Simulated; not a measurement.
Set up this calculation, as the native input.

```yaml
Task: relaxation of cell and atoms
Functional: LDA
Potentials_or_basis: built-in PAW
Cutoff: "420 eV (not typed: the program's choice for these potentials)"
k_mesh: 6 × 6 × 4
Occupations: fermi-dirac, width 0.05 eV
Spin: collinear spin, ferromagnetic start
Starting_moments: "[0.0, 0.0, 1.0, 1.0] μB"
Target_pressure: 30 GPa
Target_pressure_GPa: 30
```

NiSb (Breithauptite):

```
Sb Ni
1.0
     3.92800    0.00000    0.00000
    -1.96400    3.40175    0.00000
     0.00000    0.00000    5.12000
Sb Ni
2 2
Direct
  0.66667 0.33333 0.75000
  0.33333 0.66667 0.25000
  0.00000 0.00000 0.50000
  0.00000 0.00000 0.00000
```

These files were run (other wordings do the same):

input.yaml

```yaml
crystal:
  lattice:
    - [3.928, 0.0, 0.0]
    - [-1.964, 3.4017477861, 0.0]
    - [0.0, 0.0, 5.12]
  atoms:
    - { symbol: Sb, position: [0.6666666667, 0.3333333333, 0.75] }
    - { symbol: Sb, position: [0.3333333333, 0.6666666667, 0.25] }
    - { symbol: Ni, position: [0.0, 0.0, 0.5], spin: 1.0 }
    - { symbol: Ni, position: [0.0, 0.0, 0.0], spin: 1.0 }
hamiltonian:
  xc: lda
  pseudopotentials: { kind: paw }
magnetization:
  spin_polarized: true
kpoints:
  mp_grid: { grid: [6, 6, 4] }
scf:
  occupations: { method: fermi_dirac, width: 0.05 }
output:
  forces: true
  stress: true
  eigenvalues: true
relax:
  f_tol: 0.01
  max_steps: 40
  cell: { stress_tol: 0.05, p_target: 30.0 }
```

Potentials or basis: built-in PAW.

Run with:

```bash
$ dft run input.yaml --threads 2 --pin off --max-ram 5632MiB --backend cpu --events-out ev --progress --plain --runs-dir out
```

It gave:

```json
{"Relaxed volume": "14.14 Å³/atom", "Relaxed cell": "a = 3.686 Å, b = 3.686 Å, c = 4.807 Å, α = 90.00°, β = 90.00°, γ = 120.00°", "Space group after relaxing (to 0.05 Å)": "P6_3/mmc (No. 194)", "Energy change on relaxing (the enthalpy is what falls)": "+170.9 meV/atom", "Ionic steps": "6", "Pressure after relaxing": "30.0 GPa", "Band gap on the k mesh": "none (metal or under the smearing width)", "Net moment": "0.00 μB per cell", "Absolute moment": "0.00 μB per cell"}
```

Caveat: the volume moved by over 15 %; the plane-wave basis is chosen anew once the cell has moved, so the energies of steps on either side of that aren't comparable; the PAW data sets come from PBE, with cores solved anew for the run's functional, which leaves a small shift of forces and pressure; the starting moments weren't kept.

Wall time 23 s on 2 threads of Arm Neoverse V2 (shared host), peak memory 0.42 GiB.
